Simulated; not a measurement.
# CeSi2Pd2 (I4/mmm): further runs, part 2 of 2

## (5) Single point, PBEsol, collinear spin, ferromagnetic start

File input.yaml:

```yaml
crystal:
  lattice:
    - [-2.1178150268, 2.1178150268, 4.9530901522]
    - [2.1178150268, -2.1178150268, 4.9530901522]
    - [2.1178150268, 2.1178150268, -4.9530901522]
  atoms:
    - { symbol: Ce, position: [0.0, 0.0, 0.0], spin: 2.5 }
    - { symbol: Pd, position: [0.75, 0.25, 0.5] }
    - { symbol: Pd, position: [0.25, 0.75, 0.5] }
    - { symbol: Si, position: [0.38090207, 0.38090207, 0.0] }
    - { symbol: Si, position: [0.61909793, 0.61909793, 0.0] }
hamiltonian:
  xc: pbesol
  pseudopotentials: { kind: paw }
magnetization:
  spin_polarized: true
kpoints:
  mp_grid: { grid: [9, 9, 9] }
scf:
  occupations: { method: fermi_dirac, width: 0.05 }
output:
  forces: true
  stress: true
  eigenvalues: true
  write_density: true
  write_potential: true
  elf: true
  volumetric_format: npy
```

Potentials or basis: built-in PAW.

On the command line:

```sh
> dft run input.yaml --threads 2 --pin off --max-ram 5632MiB --backend cpu --events-out ev --progress --plain --runs-dir out
```

Log:

```text
Warning: where an SCF of this run starts from atoms to list the orders of its open shells, Ce (site 0, from 0) starts with 0.97 μB on its 4f shell and 1.03 μB on its 5d shell, in the place of the 2.50 μB that the deck gives it: its open shells can hold no more by Hund's first rule. To start from spheres of the given moment, type scf.initial_density.shell_occupations: []
Warning: RAYON_NUM_THREADS=2 ignored (pool sized by the plan → 2); use --threads N
band count auto-derived: 38 (N_el = 56.0; filled up to band 28; 36 by the electrons, moments and atoms)
Engine: dft, aarch64-unknown-linux-gnu
Pseudopotentials: kind: paw
Pseudopotential: Ce, paw, valence charge 12, recommended cutoff 420 eV (normal), Ce.paw
Pseudopotential: Pd, paw, valence charge 18, recommended cutoff 420 eV (normal), Pd.paw
Pseudopotential: Si, paw, valence charge 4, recommended cutoff 420 eV (normal), Si.paw
Functional definition: PBEsol
  exchange = pbesol_x
  correlation = pbesol_c
Crystal: 5 atoms, lattice volume = 88.861 Å³
Basis set: ecut = 420 eV, 1713 PW (Γ), exchange–correlation on 80×80×80 points (8 copies of the dense FFT grid, shifted against one another)
Bands: 38, of which v1, the nominal top of the filled ones, is band 28 counted from 1 (27 counted from 0)
Symmetry: 16 space group operations
Space group: I4/mmm (ITA 139), of the structure as read, at distance tolerance 4.5e-5 Å
Magnetic group: BNS 139.531 (UNI 1191), of the structure as read, at distance tolerance 4.5e-5 Å
k-points: 75 of 729
Non-local potential: Ce, projectors of the file, l = 0: 3, l = 1: 2, l = 2: 2, l = 3: 3
Non-local potential: Pd, projectors of the file, l = 0: 2, l = 1: 2, l = 2: 2, l = 3: 1
Non-local potential: Si, projectors of the file, l = 0: 2, l = 1: 2, l = 2: 2
PAW form: soft (Blöchl's): semilocal exchange-correlation on the pseudo side does not see the compensation charge
PAW frozen core: Ce, regenerated for the run's functional, and the local potential with it (the file was generated under x = pbe(κ = 0.804, μ = 0.2195149727645171), c = pbe(β = 0.06672455060314922))
PAW frozen core: Pd, regenerated for the run's functional, and the local potential with it (the file was generated under x = pbe(κ = 0.804, μ = 0.2195149727645171), c = pbe(β = 0.06672455060314922))
[... 31 lines left out ...]
Absolute magnetization: 0.5166 μB (∫|ρ↑−ρ↓|, with the PAW one-centre terms)
Spin contamination: 0.0244 ħ² per cell (⟨S²⟩ above its minimum at these occupations)
Per-site moments (μB) at R_I (Å): [(0.45772155363964545, 1.327854232789258), (-0.0038699335085124677, 1.024352524923587), (-0.003869933508512477, 1.024352524923587), (-0.0017666741697643267, 0.9733395939801683), (-0.001766674169764303, 0.9733395939801683)]
Free energy (F): -21545.774825 eV
Harris-Foulkes:  -21545.774825 eV  (|F-HF|=1.24e-10)
Internal energy: -21545.727287 eV  (E = F + TS)
E sigma→0 (E₀):  -21545.751056 eV
Entropy (-TS):   -0.047539 eV (-9.508 meV/atom)
Fermi energy:    14.651143 eV
--- Per-component energies (eV) ---
  E_band       = -417.192610
  E_kinetic    = 1484.565483
  E_local      = -5823.975136  (includes V_loc(G=0)·N_el)
  E_nonlocal   = 441.093994
  E_hartree    = 2439.160438
  E_xc         = -671.118307
  E_vxc        = -769.253913  (∫ρ·V_xc dr)
  E_paw        = -13754.099324  (= ΣΔE_a)
  E_vpaw       = -627.944515  (= ΣTr[D̂ρ^β])
  E_aug_tail   = 0.000427  (compensation charges beyond the density's cutoff)
  E_ewald      = -5662.249327
  E_core_change = 0.894465  (= ΣΔE_core)
  E_smearing   = -0.047539  (= −TS)
  E_closure    = 0.000000  (closes the sum)
  Σ components = -21545.774825   (vs F -21545.774825, Δ=0.00e0)
--- Forces (eV/Å), atoms counted from 1 ---
  atom   1  Ce    -0.00000000     0.00000000    -0.00000000
  atom   2  Pd     0.00000000     0.00000000     0.00000000
  atom   3  Pd     0.00000000     0.00000000     0.00000000
  atom   4  Si    -0.00000000     0.00000000    -0.10182727
  atom   5  Si    -0.00000000     0.00000000     0.10182727
  max |Σ_I F_I| component: 6.25e-17 eV/Å
--- Stress (GPa, compression-positive) ---
       -5.510377       0.000000       0.000000
        0.000000      -5.510377       0.000000
       -0.000000      -0.000000      -3.624777
  P = ⅓ Tr σ = -4.8818 GPa (-48.818 kbar)
--- Band table (eV; the first three rows and the last of 150) ---
  k-point 0 ↑: bands = ["-70.1844", "-70.1730", "-35.9693", "-35.9693", "-35.9505", "-35.9337", "-35.8886", "-35.8886", "-19.8881", "-2.7177", "-2.5777", "-2.5777", "4.3856", "7.2696", "8.6688", "9.9853", "10.0279", "10.0279", "11.5426", "11.5426", "11.7855", "12.2116", "12.3466", "12.4072", "13.3105", "13.3756", "13.3756", "14.0356", "14.4931", "14.4931", "14.8619", "14.9537", "14.9970", "15.0546", "15.0546", "16.8345", "16.8345", "17.3520"]
  k-point 1 ↑: bands = ["-70.1837", "-70.1737", "-35.9705", "-35.9591", "-35.9495", "-35.9347", "-35.8993", "-35.8877", "-19.8851", "-2.7124", "-2.6194", "-2.6020", "4.6080", "7.3221", "8.8582", "9.7485", "10.1534", "10.1974", "11.1452", "11.4368", "11.7132", "12.1884", "12.3177", "12.3491", "12.3901", "13.6753", "13.8970", "13.9233", "14.4304", "14.6391", "14.8947", "14.9737", "15.0323", "15.0389", "15.0541", "15.6662", "17.2183", "17.9966"]
  k-point 2 ↑: bands = ["-70.1820", "-70.1753", "-35.9733", "-35.9469", "-35.9371", "-35.9330", "-35.9261", "-35.8855", "-19.8775", "-2.7057", "-2.6997", "-2.6630", "5.1110", "7.4495", "9.0325", "9.7140", "10.4923", "10.5175", "10.6747", "10.7452", "11.5764", "11.8487", "11.8490", "12.0064", "12.4354", "13.7754", "13.9929", "14.0975", "14.3497", "14.7760", "14.9290", "14.9812", "14.9955", "15.0268", "15.1023", "15.1141", "18.1885", "18.2837"]
  k-point 74 ↓: bands = ["-70.1876", "-70.1768", "-35.9702", "-35.9701", "-35.9545", "-35.9385", "-35.8944", "-35.8942", "-19.6662", "-2.6259", "-2.4392", "-2.3968", "5.3642", "6.2030", "9.1643", "9.8793", "9.8884", "10.0815", "10.8229", "10.9933", "11.1827", "11.3853", "12.2626", "12.9360", "13.2642", "14.0111", "14.8965", "15.1076", "15.1660", "15.1871", "15.1887", "15.2162", "15.4538", "15.5139", "15.9023", "17.1879", "17.6241", "17.7995"]
```

It took 67 s on 2 threads of Arm Neoverse N1, shared host; peak memory 0.71 GiB.

What came out:

```
Free energy            : -21545.7748 eV
Pressure               : -4.9 GPa
Band gap on the k mesh : none (metal or under the smearing width)
Net moment             : 0.48 μB per cell
Absolute moment        : 0.52 μB per cell
Site moments           : Ce +0.46; Pd -0.00; Si -0.00 μB
```

Stress tensor (GPa, compression positive):
```
-5.51  0.00  0.00
 0.00 -5.51  0.00
 0.00  0.00 -3.62
```

Caveat: the magnetic or orbital state may not be the lowest; spin-orbit coupling is left out, which moves the levels of the heavy elements; without U or exact exchange the f levels are misplaced, which can close gaps and shift moments and volumes; the PAW data sets come from PBE, with cores solved anew for the run's functional, which leaves a small shift of forces and pressure. The state reached can hang on the start; a lower one may exist.
